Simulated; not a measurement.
**AlSiTe3: melt and quench**

Aim: for AlSiTe3, make an amorphous cell by melting and quenching in short dynamics.

Program: an electronic-structure code. Level of theory: DFT PBE+D3(BJ), scalar-relativistic, plane waves, PAW. These are calculated values, not measurements.

2 further runs of the same task are left out: 2 set aside as unsound or not needed.

### Step 1. The starting structure

The cell holds 20 atoms (Al4Si4Te12): a = 8.415 Å, b = 8.362 Å, c = 8.636 Å, α = 91.09°, β = 90.42°, γ = 93.73°.

It is the last frame of an earlier stage of the same melt, run at 880 K.

Its coordinates follow in the input file.

### Step 2. Langevin stage at 300 K

One k point, a Fermi-Dirac width of 0.050 eV and a fixed cell.

Input file input.yaml:

```yaml
crystal:
  lattice:
    - [8.410684, -0.273034, -0.032403]
    - [-0.273034, 8.357401, -0.08115]
    - [-0.032403, -0.08115, 8.635795]
  atoms:
    - { symbol: Al, position: [0.1373875431, 0.7470504348, 0.9894304909] }
    - { symbol: Al, position: [0.3937180787, 0.8954527274, 0.4448468786] }
    - { symbol: Al, position: [0.7427250804, 0.430384767, 0.0153021254] }
    - { symbol: Al, position: [0.5308274627, 0.4889353426, 0.6494946183] }
    - { symbol: Si, position: [0.5693144235, 0.1544179542, 0.334957393] }
    - { symbol: Si, position: [0.4231627501, 0.6747644455, 0.8550342304] }
    - { symbol: Si, position: [0.3800495024, 0.1730510944, 0.5725698815] }
    - { symbol: Si, position: [0.8695633779, 0.1213795364, 0.6687071472] }
    - { symbol: Te, position: [0.5060877281, 0.1172580682, 0.8447346304] }
    - { symbol: Te, position: [0.0227577672, 0.0577020971, 0.9474717363] }
    - { symbol: Te, position: [0.3098474282, 0.988960968, 0.169983537] }
    - { symbol: Te, position: [0.183411015, 0.7599979007, 0.6575437973] }
    - { symbol: Te, position: [0.0623281267, 0.6777986214, 0.28750227] }
    - { symbol: Te, position: [0.2028148984, 0.4428850971, 0.8881835943] }
    - { symbol: Te, position: [0.8286701974, 0.3717735031, 0.3074187626] }
    - { symbol: Te, position: [0.7077926057, 0.7507083397, 0.9944971114] }
    - { symbol: Te, position: [0.3788326624, 0.5278239671, 0.3791217238] }
    - { symbol: Te, position: [0.0909850713, 0.1711379281, 0.4560710543] }
    - { symbol: Te, position: [0.721833236, 0.893344584, 0.4273550249] }
    - { symbol: Te, position: [0.8556848339, 0.441759043, 0.7072223177] }
  symmetry: { detect: false }
basis:
  ecutwfc: 420
  xc_grid: 1
kpoints:
  mp_grid: { grid: [1, 1, 1], shift: [0.25, 0.25, 0.25] }
hamiltonian:
  xc: pbe
  dispersion: d3bj
scf:
  occupations: { method: fermi_dirac, width: 0.05 }
  lower_state_search: "off"
  convergence: { dr2_threshold: 1.0e-05 }
output:
  forces: true
  stress: true
md:
  timestep: 3.0
  n_steps: 66
  ensemble: nvt_langevin
  friction: 0.03
  temperature: 300.0
  initial_velocities: maxwell_boltzmann
  seed: 15500
```

Launch:

```sh
$ dft run input.yaml --threads 2 --pin off --max-ram 5120MiB --backend cpu --events-out ev --progress --plain --runs-dir out
```

Standard output (excerpt; [...] marks lines left out):

```text
Warning: scf.convergence.dr2_threshold = 1e-5 eV is looser than this run's default, which is 1e-7 eV or tighter. The error in the forces grows as the threshold's square root, so leave the key out unless less accurate forces are enough
Warning: output.stress: scf.convergence.dr2_threshold = 1e-5 eV is looser than the 2e-9 eV advised for a printed stress (1e-10 eV for each atom of the cell: 20). What an SCF threshold leaves in a stress goes as its square root, and in the free energy as the threshold itself, and one [...]
Warning: RAYON_NUM_THREADS=2 ignored (pool sized by the plan → 2); use --threads N
[...]
Pseudopotentials: kind: paw
Pseudopotential: Al, paw, valence charge 3, recommended cutoff 420 eV (normal), Al.paw
Pseudopotential: Si, paw, valence charge 4, recommended cutoff 420 eV (normal), Si.paw
Pseudopotential: Te, paw, valence charge 16, recommended cutoff 420 eV (normal), Te.paw
Functional definition: PBE
[...]
Crystal: 20 atoms, lattice volume = 606.313 Å³
Basis set: ecut = 420 eV, 11821 PW (Γ)
Bands: 132, of which v1, the nominal top of the filled ones, is band 110 counted from 1 (109 counted from 0)
Symmetry: 1 space group operations
k-points: 1
[...]
SCF iter   1: F=—  HF=-88457.015764 eV  |F-HF|=—  |Δ(HF+E_count)|=         —  Δρ=5.12e-3  dr2=4.79e-1  ethr=1.77e-3  ⟨swp⟩=7.0  Hψ=540  notcnv=0  defer=2
[...]
WARN: dispersion: an atom stands within reach of a switch of its C6 between two reference coordination numbers of its element: through that C6 alone, e_disp changes by 0.025 eV or more while the distances to its neighbours run over a stretch of 0.05 Å that contains this geometry (sites [...]
md step     0: t =     0.00 fs  T =   285.0 K  F+E_penalty+E_count = -88456.92103983 eV  E_kin = 0.736782 eV  P_inst = -2.8397 GPa  (7 SCF iters)
[...]
md step     1: t =     3.00 fs  T =   331.9 K  F+E_penalty+E_count = -88456.88825020 eV  E_kin = 0.857938 eV  P_inst = -2.7977 GPa  (5 SCF iters)
[...]
md step     2: t =     6.00 fs  T =   300.1 K  F+E_penalty+E_count = -88456.85404016 eV  E_kin = 0.775897 eV  P_inst = -2.7824 GPa  (5 SCF iters)
[... from here on, the SCF cycles and remarks between the steps are left out ...]
```

### Step 3. The log goes on: Langevin dynamics at 300 K from the last frame before

Output, continued (excerpt; [...] marks lines left out):

```text
md step     3: t =     9.00 fs  T =   298.1 K  F+E_penalty+E_count = -88456.82053267 eV  E_kin = 0.770677 eV  P_inst = -2.7528 GPa  (5 SCF iters)
[...]
md step    19: t =    57.00 fs  T =   308.5 K  F+E_penalty+E_count = -88457.29509185 eV  E_kin = 0.797598 eV  P_inst = -2.8804 GPa  (4 SCF iters)
[...]
md step    35: t =   105.00 fs  T =   394.1 K  F+E_penalty+E_count = -88457.93067579 eV  E_kin = 1.018839 eV  P_inst = -2.5174 GPa  (4 SCF iters)
[...]
md step    51: t =   153.00 fs  T =   372.1 K  F+E_penalty+E_count = -88458.17476677 eV  E_kin = 0.962038 eV  P_inst = -2.0566 GPa  (4 SCF iters)
[...]
md step    65: t =   195.00 fs  T =   284.4 K  F+E_penalty+E_count = -88458.33567362 eV  E_kin = 0.735151 eV  P_inst = -1.8485 GPa  (4 SCF iters)
[...]
WARN: dispersion: an atom stands within reach of a switch of its C6 between two reference coordination numbers of its element: through that C6 alone, e_disp changes by 0.025 eV or more while the distances to its neighbours run over a stretch of 0.05 Å that contains this geometry (sites [...]
md step    66: t =   198.00 fs  T =   264.4 K  F+E_penalty+E_count = -88458.35149453 eV  E_kin = 0.683535 eV  P_inst = -1.8367 GPa  (5 SCF iters)
SCF converged after 5 iterations
Free energy (F): -88458.351495 eV
[...]
E sigma→0 (E₀):  -88458.334527 eV
Entropy (-TS):   -0.033935 eV (-1.697 meV/atom)
Fermi energy:    7.261936 eV
[...]
--- Forces (eV/Å), atoms counted from 1 ---
  atom   1  Al     0.11343108    -0.77956815     0.04975792
  atom   2  Al    -0.53252094    -0.36310937    -0.11386176
  atom   3  Al     0.00469582    -0.16284246    -0.01399333
  atom   4  Al    -0.06000784    -0.53503569     0.16303106
  atom   5  Si    -0.00744330     0.16766609    -0.09064206
  atom   6  Si    -0.03103219    -0.39556681    -0.62408024
  atom   7  Si    -0.07478205     0.53658956    -0.04762330
  atom   8  Si     0.10152314    -0.07954103    -0.33644020
[...]
--- Stress (GPa, compression-positive) ---
       -1.429167      -1.140756      -1.591255
       -1.140757      -1.443399      -0.566649
       -1.591254      -0.566649      -2.998684
  P = ⅓ Tr σ = -1.9571 GPa (-19.571 kbar)
--- MD trajectory: 66 steps, t = 0.0 → 198.0 fs ---
  final state: T = 264.4 K   F+E_penalty+E_count = -88458.35149453 eV   E_kin = 0.683535 eV
```

Wall time 3.8 min (2 threads of Arm Neoverse V2, shared host); peak memory 0.78 GiB.

### Step 4. What the atoms did

One step in 5; energies are changes from step 0; msd is the mean square displacement from the start, the centre of mass held:

```tsv
time (fs)	T (K)	potential energy change (meV/atom)	pressure (GPa)	msd Al (Å²)	msd Si (Å²)	msd Te (Å²)
0.0	285	0.0	-2.8	0.000	0.000	0.000
15.0	284	6.6	-2.7	0.006	0.008	0.001
30.0	302	-3.1	-2.8	0.013	0.016	0.003
45.0	340	-12.2	-2.9	0.025	0.025	0.006
60.0	292	-20.3	-2.9	0.040	0.031	0.009
75.0	389	-28.8	-2.8	0.067	0.030	0.014
90.0	340	-41.6	-2.7	0.104	0.019	0.018
105.0	394	-50.5	-2.5	0.116	0.019	0.023
120.0	314	-55.6	-2.4	0.120	0.031	0.026
135.0	368	-57.6	-2.2	0.125	0.037	0.030
150.0	389	-62.4	-2.1	0.116	0.034	0.037
165.0	285	-61.1	-1.9	0.120	0.038	0.045
180.0	280	-64.5	-1.9	0.144	0.054	0.050
195.0	284	-70.7	-1.8	0.188	0.061	0.054
198.0	264	-71.5	-1.8	0.199	0.061	0.055
```

time (fs), T (K) and a bar:
```
      0.0        285 #####
      9.0        298 ########
     18.0        259 
     27.0        268 ##
     33.0        312 ###########
     42.0        317 ############
     51.0        302 #########
     60.0        292 #######
     69.0        402 ##############################
     78.0        348 ###################
     87.0        271 ###
     96.0        396 #############################
    102.0        361 #####################
    111.0        349 ###################
    120.0        314 ############
    129.0        304 #########
    138.0        354 ####################
    147.0        370 #######################
    156.0        348 ###################
    165.0        285 #####
    171.0        290 #######
    180.0        280 ####
    189.0        320 #############
    198.0        264 #
```

Pair distribution over the second half of the run:

```tsv
r (Å)	g Te–Te	g Al–Te	g Si–Te
0.68	0.00	0.00	0.00
0.84	0.00	0.00	0.00
1.00	0.00	0.00	0.00
1.16	0.00	0.00	0.00
1.32	0.00	0.00	0.00
1.48	0.00	0.00	0.00
1.64	0.00	0.00	0.00
1.80	0.00	0.00	0.00
1.96	0.00	0.00	0.00
2.12	0.00	0.00	0.00
2.28	0.00	0.00	0.00
2.44	0.00	0.12	1.02
2.60	0.00	3.35	5.04
2.76	0.00	4.82	3.57
2.92	0.00	2.89	0.55
3.08	0.48	0.41	0.47
3.24	0.51	1.28	0.50
3.40	1.85	0.84	0.20
3.56	2.27	0.48	0.75
3.72	1.51	0.52	1.04
3.88	2.18	0.50	0.80
4.04	1.62	0.52	1.34
```

First peaks of g(r) (not always the tallest), and, where a minimum follows, the mean number of second-named atoms round a first-named one up to the next minimum:

```tsv
pair	peak (Å)	height	minimum (Å)	neighbours
Te–Te	3.48	2.5	-	-
Al–Te	2.68	4.9	3.08	3.5
Si–Te	2.60	5.0	3.32	3.2
```

### Step 5. Snapshots as a file

Positions (Å) and forces (eV/Å):

```xyz
20
Lattice="8.411 -0.273 -0.032 -0.273 8.357 -0.081 -0.032 -0.081 8.636" Properties=species:S:1:pos:R:3:forces:R:3 pbc="T T T" time_fs=39.0 T=335 dE=-0.1856
Al    0.869    6.151    8.414    0.170   -0.158   -0.284
Al    3.073    7.221    3.768    0.012   -0.470    0.017
Al    5.947    3.409   -0.009   -0.129   -0.222    0.011
Al    4.201    3.941    5.455    0.154   -0.273    1.088
Si    4.728    1.040    2.760   -0.078    0.161    0.673
Si    3.425    5.468    7.363   -0.231   -0.253   -0.781
Si    3.257    1.456    4.922    0.399    0.283   -0.284
Si    7.348    0.714    5.709   -0.163   -0.120    0.478
Te    4.169    0.715    7.254   -0.107    0.324   -0.103
Te    0.177    0.417    8.089   -0.818    0.183   -0.131
Te    2.309    8.157    1.331    0.742   -0.017    0.262
Te    1.325    6.315    5.615    0.380   -0.172   -0.160
Te    0.345    5.600    2.398   -0.341    0.353   -0.010
Te    1.502    3.541    7.669    0.599    0.185    0.462
Te    6.894    2.855    2.629   -0.921    0.579   -1.405
Te    5.696    6.000    8.541    0.024   -0.091    0.186
Te    2.997    4.186    3.246   -0.100    0.013   -0.977
Te    0.708    1.399    3.913    1.015   -0.091    0.509
Te    5.833    7.262    3.597   -0.174    0.003    0.258
Te    6.975    3.370    6.097   -0.432   -0.218    0.193
20
Lattice="8.411 -0.273 -0.032 -0.273 8.357 -0.081 -0.032 -0.081 8.636" Properties=species:S:1:pos:R:3:forces:R:3 pbc="T T T" time_fs=78.0 T=348 dE=-0.6383
Al    0.833    6.163    8.314   -0.085   -0.148    0.380
Al    3.145    6.996    3.634    0.023   -0.215   -0.088
Al    5.885    3.387   -0.043   -0.116    0.095    0.161
Al    4.119    3.718    5.627    0.021    0.280    0.438
Si    4.681    1.127    2.737    0.043   -0.314    0.711
Si    3.255    5.486    7.293    1.039   -0.552   -0.122
Si    3.267    1.469    4.866    0.158   -0.204   -0.285
Si    7.333    0.599    5.781   -0.200    0.350   -0.277
Te    4.075    0.737    7.222    0.099    0.285    0.011
Te    0.160    0.389    8.011   -0.594    0.154    0.494
Te    2.338    8.185    1.315    0.575   -0.250    0.421
Te    1.449    6.317    5.618   -0.199    0.218   -0.842
Te    0.355    5.569    2.411   -0.190    0.479   -0.233
Te    1.465    3.542    7.756    0.469    0.156    0.499
Te    6.812    2.901    2.569   -0.720    0.274   -1.155
Te    5.764    6.004    8.620   -0.555   -0.488   -0.193
Te    2.972    4.165    3.203    0.099    0.083   -0.433
Te    0.738    1.417    4.001    0.670   -0.094    0.331
Te    5.859    7.236    3.634   -0.137    0.300    0.065
Te    6.929    3.316    6.115   -0.399   -0.406    0.117
20
Lattice="8.411 -0.273 -0.032 -0.273 8.357 -0.081 -0.032 -0.081 8.636" Properties=species:S:1:pos:R:3:forces:R:3 pbc="T T T" time_fs=120.0 T=314 dE=-1.1121
Al    0.966    6.156    8.307   -0.018    0.049    0.468
Al    3.114    6.893    3.623    0.141   -0.326    0.004
Al    5.862    3.487    0.018   -0.178   -0.363   -0.618
Al    3.990    3.681    5.746    0.353   -0.860   -0.612
Si    4.714    1.063    2.973    0.334   -0.208   -0.777
Si    3.447    5.399    7.246   -0.245    0.447    0.678
Si    3.336    1.394    4.830   -0.524    0.131    0.716
Si    7.183    0.665    5.775    0.415    0.067    0.106
Te    4.028    0.778    7.236    0.241    0.174   -0.135
Te    0.067    0.417    8.033   -0.573   -0.103    0.347
Te    2.361    8.198    1.437    0.480    0.007   -0.017
Te    1.479    6.333    5.639    0.084    0.090   -0.498
Te    0.349    5.576    2.410   -0.196    0.448   -0.183
Te    1.514    3.497    7.821    0.577    0.301    0.308
Te    6.681    2.943    2.452   -0.289   -0.250   -0.066
Te    5.675    5.994    8.633   -0.325    0.308   -0.296
Te    2.914    4.126    3.196    0.066    0.008   -0.212
Te    0.816    1.393    4.028   -0.027    0.102    0.431
Te    5.821    7.260    3.655    0.134    0.043    0.131
Te    6.881    3.279    6.113   -0.453   -0.061    0.227
20
Lattice="8.411 -0.273 -0.032 -0.273 8.357 -0.081 -0.032 -0.081 8.636" Properties=species:S:1:pos:R:3:forces:R:3 pbc="T T T" time_fs=159.0 T=394 dE=-1.2383
Al    0.978    6.211    8.330    0.018   -0.299    0.559
Al    3.089    6.856    3.694    0.223   -0.189   -0.777
Al    5.799    3.413   -0.063   -0.304    0.210   -0.581
Al    4.047    3.771    5.607    0.126   -0.420    0.099
Si    4.731    1.021    2.934   -0.112    0.160   -0.320
Si    3.469    5.441    7.275   -0.077   -0.399    0.014
Si    3.320    1.374    4.870    0.016    0.365   -0.352
Si    7.337    0.730    5.885    0.207   -0.034   -0.577
Te    4.009    0.844    7.165    0.312   -0.155    0.858
Te   -0.015    0.397    8.115   -0.313   -0.026    0.583
Te    2.350    8.240    1.481    0.484   -0.250    0.127
Te    1.535    6.312    5.631   -0.407    0.070    0.124
Te    0.306    5.626    2.533   -0.155    0.413   -0.585
Te    1.610    3.476    7.821    0.333    0.662    0.346
Te    6.609    2.967    2.394   -0.063   -0.353    0.080
Te    5.611    6.035    8.606   -0.152   -0.173   -0.170
Te    2.996    4.062    3.178   -0.208    0.404   -0.421
Te    0.892    1.404    4.059   -0.616    0.090    0.501
Te    5.710    7.280    3.709    0.725   -0.277    0.199
Te    6.845    3.279    6.073   -0.039    0.200    0.293
20
Lattice="8.411 -0.273 -0.032 -0.273 8.357 -0.081 -0.032 -0.081 8.636" Properties=species:S:1:pos:R:3:forces:R:3 pbc="T T T" time_fs=198.0 T=264 dE=-1.4305
Al    0.866    6.282    8.524    0.113   -0.780    0.050
Al    3.207    6.794    3.593   -0.533   -0.363   -0.114
Al    5.546    3.414   -0.207    0.005   -0.163   -0.014
Al    4.116    3.879    5.547   -0.060   -0.535    0.163
Si    4.743    0.971    2.864   -0.007    0.168   -0.091
Si    3.426    5.451    7.307   -0.031   -0.396   -0.624
Si    3.369    1.352    4.814   -0.075    0.537   -0.048
Si    7.468    0.776    5.903    0.102   -0.080   -0.336
Te    3.966    0.936    7.188    0.128   -0.093    0.710
Te   -0.040    0.348    8.189   -0.494    0.391    0.357
Te    2.329    8.247    1.493    0.572   -0.207    0.142
Te    1.596    6.344    5.647   -0.010    0.397   -0.116
Te    0.233    5.612    2.554   -0.161    0.402   -0.472
Te    1.683    3.575    7.769   -0.176    0.347    0.692
Te    6.509    2.930    2.377   -0.058   -0.134   -0.702
Te    5.538    6.024    8.559    0.059    0.023    0.124
Te    3.039    4.056    3.160   -0.313    0.285   -0.476
Te    0.869    1.390    4.091   -0.230    0.136    0.301
Te    5.756    7.288    3.774    0.856   -0.187    0.099
Te    6.810    3.286    6.027    0.313    0.250    0.352
```

### Step 6. The stages side by side

Means over the second half of each stage, earlier sessions' stages included (the first, hottest stages at a lower cutoff are left out); the pressure holds its kinetic part:

```tsv
thermostat (K)	duration (fs)	mean T (K)	mean P (GPa)	mean potential energy over the last stage (meV/atom)	largest msd at the end (Å²)	wall time
2200	231	1716	0.8	148	0.70	5 min
1580	168	1767	-1.5	123	0.66	3.5 min
880	159	867	-2.3	71	0.23	3.3 min
300	198	331	-2.1	0	0.19	3.8 min
```

### Step 7. Outcome

| quantity | value |
| --- | --- |
| 300 K: length | 66 steps of 3 fs |
| 300 K: temperature, first and last step | 285 and 264 K |
| 300 K: temperature, second half | mean 331 K, from 264 to 411 K |

Against a set 300 K the second half averages 331 K with a spread of 39 K (in equilibrium 20 atoms would scatter by about 55 K, over a far longer run). The set temperature drops by 1900 K in 525 fs, about 4×10^15 K/s: far faster than any laboratory quench, and in so small a cell the end may be disordered or ordered by chance. In the hottest stage of the table the atoms move only 0.70 Å² in mean square, too little to forget where they started, so this is no equilibrated liquid. A run of 198 fs with 20 atoms shows the motion but fixes no equilibrium value. The runs treat Te without spin-orbit coupling. The log warns that the dispersion term switches its coefficients with the atoms' coordination near these geometries, so kinks or extra dips may come from it and not from the bonding.
